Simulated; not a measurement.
An input (plane waves, PAW) for CdS that has something wrong with it:

```yaml
crystal:
  lattice:
    - [4.16494156448, -2.886759152116e-11, 0.0]
    - [-2.082470782215, 3.606945200132, 0.0]
    - [0.0, 0.0, 6.7632506666]
  atoms:
    - { symbol: Cd, position: [0.3333333333333, 0.6666666666667, 0.0038919289] }
    - { symbol: Cd, position: [0.6666666666667, 0.3333333333333, 0.5038919289] }
    - { symbol: S, position: [0.3333333333333, 0.6666666666667, 0.3811080711] }
    - { symbol: S, position: [0.6666666666667, 0.3333333333333, 0.8811080711] }
basis:
  ecutwfc: "120 eV"
  ecutrho_ratio: 4
kpoints:
  mp_grid: { grid: [6, 6, 4] }
hamiltonian:
  xc: r2scan
scf:
  occupations: { method: gaussian, width: 0.05 }
  max_iter: 75
output:
  forces: true
  stress: true
```

Launched as:
```sh
dft run input.yaml --threads 4 --pin off --max-ram 7168MiB --backend cpu --events-out ev --progress --plain --runs-dir out
```

What the program printed:

```
Warning: basis.ecutwfc = 120 eV is below the records' recommended 500 eV, and the density's cutoff is lower with it unless basis.ecutrho_ratio is high enough to keep the records' density cutoff: compare with a run at a higher cutoff
Warning: basis.ecutrho_ratio = 4 (ecutrho = 480 eV) is below the records' recommended 2000 eV
```

SCF trace (energy estimate counted from the last row):
```tsv
iteration	ΔE (eV)	density residual (eV)
1	-162.021	3.19e2
2	-8.069	2.32e1
3	0.587	7.24e-1
4	0.038	6.06e-2
5	-3.3e-04	1.26e-3
6	-4.2e-05	7.45e-5
7	-1.0e-06	1.95e-6
8	0.000	2.91e-8
```

```
SCF 1 converged in 8 iterations: F = -17914.164898 eV  dr2 = 2.91e-8
SCF converged after 8 iterations
Free energy (F): -17914.164898 eV
E sigma→0 (E₀):  -17914.164501 eV
Entropy (-TS):   -0.000795 eV (-0.199 meV/atom)
Fermi energy:    7.203591 eV
--- Forces (eV/Å), atoms counted from 1 ---
  atom   1  Cd     0.00000000     0.00000000    -0.01621213
  atom   2  Cd     0.00000000     0.00000000    -0.01621213
  atom   3  S      0.00000000     0.00000000     0.02418754
  atom   4  S      0.00000000     0.00000000     0.02418754
--- Stress (GPa, compression-positive) ---
       -2.968944       0.000000       0.000000
        0.000000      -2.968944       0.000000
        0.000000       0.000000      -3.392409
  P = ⅓ Tr σ = -3.1101 GPa (-31.101 kbar)
```

Q: What is wrong with it?

A: A cutoff far too low. Against the sound input: basis.ecutwfc: 500 → "120 eV" (the cap on iterations is only a precaution).

The run converged all the same; its warnings (cutoff below recommended) point to the fault. Its energy lies 109266 meV/atom from the sound one. Cost: 0.63 s on 4 threads of Intel(R) Xeon(R) Platinum 8488C (Sapphire Rapids) (shared host), peak memory 0.38 GiB. The run before the change (r²SCAN, 500 eV, 6×6×4 mesh) gave:

| run | P (GPa) | gap on the mesh (eV) | cell moment (μB) | largest force component (eV/Å) |
| --- | --- | --- | --- | --- |
| sound | 0.0 | 1.63 | – | 0.005 |
| spoiled | -3.1 | 0 (bands touch) | – | 0.024 |

The chain of runs began from a cell as deposited in COD, expanded in volume.

Of that run: Semilocal functionals underestimate band gaps, commonly by a third or more.
